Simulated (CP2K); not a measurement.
# SiC (Moissanite 3C) (F-43m) in CP2K: single point with PBE

Aim: the single point of SiC (Moissanite 3C) with PBE.

All numbers are computed with CP2K 2026.2; they aren't measurements. Logs are shortened: lines on timing, memory, paths and dates and some standing lists are left out, and cuts for length are marked.

**The experiment to reproduce.**

“Insight into the structural, elastic and electronic properties of a new orthorhombic 6O-SiC polytype”, 2020, pmc:7200658 quotes, for a bulk crystal of SiC: band gap 2.4 eV (indirect).

The runs below are set against these values where they give the same quantity.

## 1. The crystal as given

The structure is cubic, space group F-43m (No. 216). The conventional cell has a = 4.358 Å, b = 4.358 Å, c = 4.358 Å, α = 90.00°, β = 90.00°, γ = 90.00°. Si (site symmetry -43m) is surrounded by 4 C at 1.89 Å. Around C (site symmetry -43m) lie 4 Si at 1.89 Å.

## 2. Single point, PBE

File sic_scf.inp:

```
&GLOBAL
  PROJECT sic_scf
  RUN_TYPE ENERGY_FORCE
  PRINT_LEVEL LOW
&END GLOBAL
&FORCE_EVAL
  METHOD QS
  STRESS_TENSOR ANALYTICAL
  &DFT
    BASIS_SET_FILE_NAME BASIS_MOLOPT_UZH
    POTENTIAL_FILE_NAME POTENTIAL_UZH
    &MGRID
      CUTOFF 450
      REL_CUTOFF 60
      NGRIDS 4
    &END MGRID
    &QS
      METHOD GPW
      EPS_DEFAULT 1.0E-10
    &END QS
    &KPOINTS
      SCHEME MONKHORST-PACK 10 10 10
      GAMMA_CENTERED T
      SYMMETRY T
      SYMMETRY_BACKEND SPGLIB
    &END KPOINTS
    &SCF
      SCF_GUESS ATOMIC
      EPS_SCF 1.0E-6
      MAX_SCF 100
      ADDED_MOS 10
      CHOLESKY OFF
      EPS_EIGVAL 1.0E-7
      &DIAGONALIZATION ON
        ALGORITHM STANDARD
      &END DIAGONALIZATION
      &MIXING ON
        METHOD BROYDEN_MIXING
        ALPHA 0.4
        BETA 1.5
        NBUFFER 8
      &END MIXING
      &SMEAR ON
        METHOD GAUSSIAN
        SIGMA [eV] 0.012
      &END SMEAR
    &END SCF
    &XC
      &XC_FUNCTIONAL PBE
      &END XC_FUNCTIONAL
    &END XC
    &PRINT
      &KPOINTS ON
      &END KPOINTS
      &MULLIKEN ON
      &END MULLIKEN
      &MO ON
        ENERGIES T
        OCCUPATION_NUMBERS T
        &EACH
          QS_SCF 0
        &END EACH
        ADD_LAST NUMERIC
      &END MO
    &END PRINT
  &END DFT
  &SUBSYS
    &CELL
      A 3.0815713524 0.0000000000 0.0000000000
      B 1.5407856762 2.6687190748 0.0000000000
      C 1.5407856762 0.8895730249 2.5160924731
      PERIODIC XYZ
    &END CELL
    &COORD
      SCALED
      Si  0.0000000000 0.0000000000 0.0000000000
      C   0.7500000000 0.7500000000 0.7500000000
    &END COORD
    &KIND Si
      BASIS_SET TZVP-MOLOPT-PBE-GTH-q4
      POTENTIAL GTH-PBE-q4
    &END KIND
    &KIND C
      BASIS_SET TZVP-MOLOPT-PBE-GTH-q4
      POTENTIAL GTH-PBE-q4
    &END KIND
    &PRINT
      &ATOMIC_COORDINATES ON
      &END ATOMIC_COORDINATES
      &CELL ON
      &END CELL
    &END PRINT
  &END SUBSYS
  &PRINT
    &FORCES ON
    &END FORCES
    &STRESS_TENSOR ON
    &END STRESS_TENSOR
  &END PRINT
&END FORCE_EVAL
```

Potentials or basis: POTENTIAL_UZH Si GTH-PBE-q4, C GTH-PBE-q4; TZVP-MOLOPT-PBE-GTH basis.

Command:

```console
$ OMP_NUM_THREADS=1 cp2k.psmp -i sic_scf.inp -o sic_scf.out
```

sic_scf.out:

```text

 CP2K| version string:                                       CP2K version 2026.2
 CP2K| Input file name                                               sic_scf.inp

 GLOBAL| Force Environment number                                              1
 GLOBAL| Basis set file name                                    BASIS_MOLOPT_UZH
 GLOBAL| Potential file name                                       POTENTIAL_UZH
 GLOBAL| MM Potential file name                                     MM_POTENTIAL
 GLOBAL| Coordinate file name                                      __STD_INPUT__
 GLOBAL| Method name                                                        CP2K
 GLOBAL| Project name                                                    sic_scf
 GLOBAL| Run type                                                   ENERGY_FORCE
 GLOBAL| FFT library                                                       FFTW3
 GLOBAL| Diagonalization library                                       ScaLAPACK
 GLOBAL| Cholesky decomposition library                                ScaLAPACK
 GLOBAL| DGEMM library                                                      BLAS
 GLOBAL| Direct generalized diagonalization requested                          F
 GLOBAL| Matrix multiplication library                                 ScaLAPACK
 GLOBAL| Global print level                                                  LOW
 GLOBAL| Total number of message passing processes                             1
 GLOBAL| Number of threads for this process                                    1
 GLOBAL| CPU model name                                                  UNKNOWN

 CELL| Volume [angstrom^3]:                                            20.691963
 CELL| Vector a [angstrom]:       3.082     0.000     0.000   |a| =     3.081571
 CELL| Vector b [angstrom]:       1.541     2.669     0.000   |b| =     3.081571
 CELL| Vector c [angstrom]:       1.541     0.890     2.516   |c| =     3.081571
 CELL| Angle (b,c), alpha [degree]:                                    60.000000
 CELL| Angle (a,c), beta  [degree]:                                    60.000000
 CELL| Angle (a,b), gamma [degree]:                                    60.000000
 CELL| Numerically orthorhombic:                                              NO
 CELL| Periodicity                                                           XYZ

 CELL_REF| Volume [angstrom^3]:                                        20.691963
 CELL_REF| Vector a [angstrom     3.082     0.000     0.000   |a| =     3.081571
 CELL_REF| Vector b [angstrom     1.541     2.669     0.000   |b| =     3.081571
 CELL_REF| Vector c [angstrom     1.541     0.890     2.516   |c| =     3.081571
 CELL_REF| Angle (b,c), alpha [degree]:                                60.000000
 CELL_REF| Angle (a,c), beta  [degree]:                                60.000000
 CELL_REF| Angle (a,b), gamma [degree]:                                60.000000
 CELL_REF| Numerically orthorhombic:                                          NO
 CELL_REF| Periodicity                                                       XYZ
[... 9 lines left out ...]
 TOTAL NUMBERS AND MAXIMUM NUMBERS

  Total number of            - Atomic kinds:                                   2
                             - Atoms:                                          2
                             - Shell sets:                                     2
                             - Shells:                                        14
                             - Primitive Cartesian functions:                  9
                             - Cartesian basis functions:                     36
                             - Spherical basis functions:                     34

  Maximum angular momentum of- Orbital basis functions:                        2
                             - Local part of the GTH pseudopotential:          2
                             - Non-local part of the GTH pseudopotential:      2

 MODULE QUICKSTEP: ATOMIC COORDINATES IN ANGSTROM

   Atom Kind Element         X             Y             Z       Z(eff)     Mass
      1    1 Si   14      0.000000      0.000000      0.000000   4.0000  28.0855
      2    2 C     6      4.622357      2.668719      1.887069   4.0000  12.0107

 SCF PARAMETERS         Density guess:                                    ATOMIC
                        --------------------------------------------------------
                        max_scf:                                             100
                        max_scf_history:                                       0
                        max_diis:                                              4
[... 5 lines left out ...]
                        --------------------------------------------------------
                        level_shift [a.u.]:                             0.000000
                        added MOs                                        10    0
[... 24 lines left out ...]
 BRILLOUIN|     2           0.02400       -0.40000       -0.40000       -0.30000
 BRILLOUIN|     3           0.02400       -0.40000       -0.40000       -0.20000
 BRILLOUIN|     4           0.02400       -0.40000       -0.40000       -0.10000
 BRILLOUIN|     5           0.00600       -0.40000       -0.40000        0.00000
 BRILLOUIN|     6           0.02400       -0.40000       -0.40000        0.10000
[... 32 lines left out ...]
 BRILLOUIN|    39           0.00800       -0.20000       -0.20000       -0.20000
 BRILLOUIN|    40           0.02400       -0.20000       -0.20000       -0.10000
 [... further k-points ...]
 *******************************************************************************

 Extrapolation method: initial_guess

 Number of electrons:                                                          8
 Number of occupied orbitals:                                                  4
 Number of molecular orbitals:                                                14

 Number of orbital functions:                                                 34
 Number of independent orbital functions:                                     34

 SCF WAVEFUNCTION OPTIMIZATION

  Step     Update method      Time    Convergence         Total energy    Change
  ------------------------------------------------------------------------------
     1 NoMix/Diag. 0.40E+00    4.3     0.79628448        -9.8755562382 -9.88E+00
     2 Broy./Diag. 0.40E+00    3.3     0.10818355        -8.9213563498  9.54E-01
     3 Broy./Diag. 0.40E+00    3.3     0.13116655        -9.3837291405 -4.62E-01
     4 Broy./Diag. 0.40E+00    3.4     0.02801917        -9.6252887202 -2.42E-01
     5 Broy./Diag. 0.40E+00    3.3     0.00698604        -9.6218860045  3.40E-03
     6 Broy./Diag. 0.40E+00    3.3     0.00260480        -9.6380516653 -1.62E-02
     7 Broy./Diag. 0.40E+00    3.4     0.00030384        -9.6433515765 -5.30E-03
     8 Broy./Diag. 0.40E+00    3.3     0.00047446        -9.6456050114 -2.25E-03
     9 Broy./Diag. 0.40E+00    3.4     0.00003275        -9.6459788416 -3.74E-04
    10 Broy./Diag. 0.40E+00    3.3     0.00005207        -9.6460522664 -7.34E-05
    11 Broy./Diag. 0.40E+00    3.3     0.00000753        -9.6460237218  2.85E-05
    12 Broy./Diag. 0.40E+00    3.4     0.00000325        -9.6460176579  6.06E-06
    13 Broy./Diag. 0.40E+00    3.3     0.00000075        -9.6460165204  1.14E-06

  *** SCF run converged in    13 steps ***

  Electronic density on regular grids:         -7.9999999999        0.0000000001
  Core density on regular grids:                7.9999999989       -0.0000000011
  Total charge density on r-space grids:       -0.0000000010
  Total charge density g-space grids:          -0.0000000010

  Overlap energy of the core charge distribution:               0.00000000239109
  Self energy of the core charge distribution:                -23.59011436924540
  Core Hamiltonian energy:                                      6.46594099541297
  Hartree energy:                                              10.52629673469465
  Exchange-correlation energy:                                 -3.04813988361697
  Smearing free energy correction:                              0.00000000000000
  Fermi energy:                                                 0.30832207751367

  Total energy:                                                -9.64601652036367
  Total energy (extrapolated to sigma->0):                     -9.64601652036367

 MO| EIGENVALUES AND OCCUPATION NUMBERS FOR K POINT 1
 MO|
 MO|  Index      Eigenvalue [a.u.]        Eigenvalue [eV]             Occupation
 MO|      1              -0.167857              -4.567619               2.000000
 MO|      2               0.018248               0.496562               2.000000
 MO|      3               0.259011               7.048048               2.000000
 MO|      4               0.259011               7.048049               2.000000
 MO|      5               0.502863              13.683598               0.000000
 MO|      6               0.574499              15.632911               0.000000
 MO|      7               0.574500              15.632932               0.000000
 MO|      8               0.697410              18.977486               0.000000
 MO|      9               0.923030              25.116912               0.000000
 MO|     10               0.923030              25.116916               0.000000
 MO|     11               0.973045              26.477905               0.000000
 MO|     12               1.150795              31.314734               0.000000
 MO|     13               1.184905              32.242906               0.000000
[... 263 lines left out ...]
 MO|      4               0.172807               4.702320               2.000000
 MO|      5               0.411137              11.187597               0.000000
 MO|      6               0.510871              13.901513               0.000000
 MO|      7               0.722554              19.661696               0.000000
 MO|      8               0.783916              21.331444               0.000000
 MO|      9               0.823201              22.400438               0.000000
 MO|     10               1.002561              27.281073               0.000000
 MO|     11               1.116078              30.370034               0.000000
 MO|     12               1.197239              32.578525               0.000000
 MO|     13               1.241420              33.780757               0.000000
 MO|     14               1.372515              37.348036               0.000000
 MO| Sum:                                                               8.000000
 MO| E(Fermi):            0.308322 a.u.          8.389870 eV
 MO| Band gap:            0.238330 a.u.          6.485277 eV

 [... the levels of further k-points ...]

 !-----------------------------------------------------------------------------!
                     Mulliken Population Analysis

 #  Atom  Element  Kind  Atomic population                           Net charge
       1     Si       1          3.606369                              0.393631
       2     C        2          4.393631                             -0.393631
 # Total charge                              8.000000                 -0.000000

 !-----------------------------------------------------------------------------!

 ENERGY| Total FORCE_EVAL ( QS ) energy [hartree]             -9.646015345082800

 FORCES| Atomic forces [hartree/bohr]
 FORCES|   Atom     x               y               z               |f|
 FORCES|      1  4.06654882E-10  3.99115109E-09 -6.20119247E-09   7.38575949E-09
 FORCES|      2 -3.30760852E-09 -5.69842385E-09  5.01515343E-09   8.28034253E-09
 FORCES| Sum    -2.90095364E-09 -1.70727276E-09 -1.18603904E-09
 FORCES| Total atomic force                                       3.56889351E-09

 STRESS| Analytical stress tensor [bar]
 STRESS|                        x                   y                   z
 STRESS|      x        2.65629270373E+04   1.30399775846E-01   1.13310732465E-01
 STRESS|      y        1.30399775846E-01   2.65623030837E+04   6.03381303892E-02
 STRESS|      z        1.13310732465E-01   6.03381303892E-02   2.65626222956E+04
 STRESS| 1/3 Trace                                             2.65626174722E+04
 STRESS| Determinant                                           1.87418563170E+13

 STRESS| Eigenvectors and eigenvalues of the analytical stress tensor [bar]
 STRESS|                        1                   2                   3
 STRESS| Eigenvalues   2.65622727733E+04   2.65625855716E+04   2.65629940718E+04
 STRESS|      x          -0.175554180565     -0.331180635020      0.927092291346
 STRESS|      y           0.978085546679      0.048399464429      0.202499765974
 STRESS|      z          -0.111934771464      0.942325251084      0.315426264135
```

Run time: 51 s. Hardware: 1 thread of Arm Neoverse V2, shared host; peak memory 0.24 GiB.

Results:

| Quantity | Value |
| --- | --- |
| Free energy | -262.4814 eV |
| Pressure | 2.7 GPa |
| Band gap on the k mesh | 1.55 eV, indirect (least direct gap 4.73 eV) |
| Mulliken charges | Si +0.39; C -0.39 e |

Levels at points of the mesh, in eV from the valence-band top:
```csv
k point,band 1,band 2,band 3,band 4,band 5,band 6,band 7,band 8,band 9
"(0.00, 0.00, 0.00)",-15.42,0.00,0.00,0.00,7.02,7.36,7.36,7.36,15.62
"(0.00, 0.00, 0.50)",-11.85,-8.57,-1.04,-1.04,5.55,7.45,7.45,10.96,18.31
"(0.00, 0.50, 0.50)",-10.39,-7.82,-3.18,-3.18,1.55,4.38,14.10,14.10,15.07
```

Caveat: Mulliken charges move with the basis; the basis of atomic orbitals isn't converged, which shifts pressures, moduli and gaps.

## 3. How close it comes

Step 2. Measured gap of SiC: 2.4 eV (indirect; quoted in “Insight into the structural, elastic and electronic properties of a new orthorhombic 6O-SiC polytype”, 2020, pmc:7200658). This calculation gives 1.55 eV (-0.85 eV). The value is that of PBE in an atomic basis (POTENTIAL_UZH Si GTH-PBE-q4, C GTH-PBE-q4; TZVP-MOLOPT-PBE-GTH basis), whose error adds to the functional's, on a finite k mesh, which can miss the band edges, without temperature or zero-point motion. Semilocal functionals fall short of measured gaps as a rule.
